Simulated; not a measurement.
## ZrHg under strain

The calculation used DFT PBEsol, scalar-relativistic, plane waves, PAW. Settings: 420 eV cutoff, 14×14×10 k-mesh, Gaussian smearing of 0.10 eV, no spin polarisation.

Starting point, cell and atoms relaxed:

```xyz
2
Lattice="3.1027 0.0000 0.0000 0.0000 3.1027 0.0000 0.0000 0.0000 4.2530" Properties=species:S:1:pos:R:3 pbc="T T T"
Zr    1.5514    1.5514    2.1265
Hg    0.0000    0.0000    0.0000
```

Deformation: biaxial strain in the a-b plane, with the length and tilt of c and the atoms relaxed, all within the symmetry that the strain leaves. Energies are extrapolated to zero smearing. Stress is positive in compression, on the Cartesian axes of the cell above.

Spin–orbit coupling is left out, which can shift energies with elements as heavy as these.

```
strain (%)  ΔE (meV/atom) a (Å) b (Å) c (Å)  σxx (GPa)  σyy (GPa)  σzz (GPa)
      -4.5           39.4  2.963  2.963  4.461       7.66       7.66       0.00
      -3.0           16.0  3.010  3.010  4.393       4.63       4.63       0.01
      -1.5            3.5  3.056  3.056  4.323       2.10       2.10       0.00
      +0.0            0.0  3.103  3.103  4.253       0.00       0.00       0.00
      +1.5            3.5  3.149  3.149  4.175      -1.44      -1.44      -0.01
      +3.0           10.2  3.196  3.196  4.086      -2.22      -2.22       0.00
      +4.5           19.6  3.242  3.242  3.995      -2.73      -2.73      -0.01
```

Wall times with 2 atoms in the input, where recorded: PBEsol single point, 10 s; PBEsol cell relaxation (6 runs), 61 to 82 s each. They ran on one thread (processor not recorded). Each time covers all that its run computed. The program was a development build.
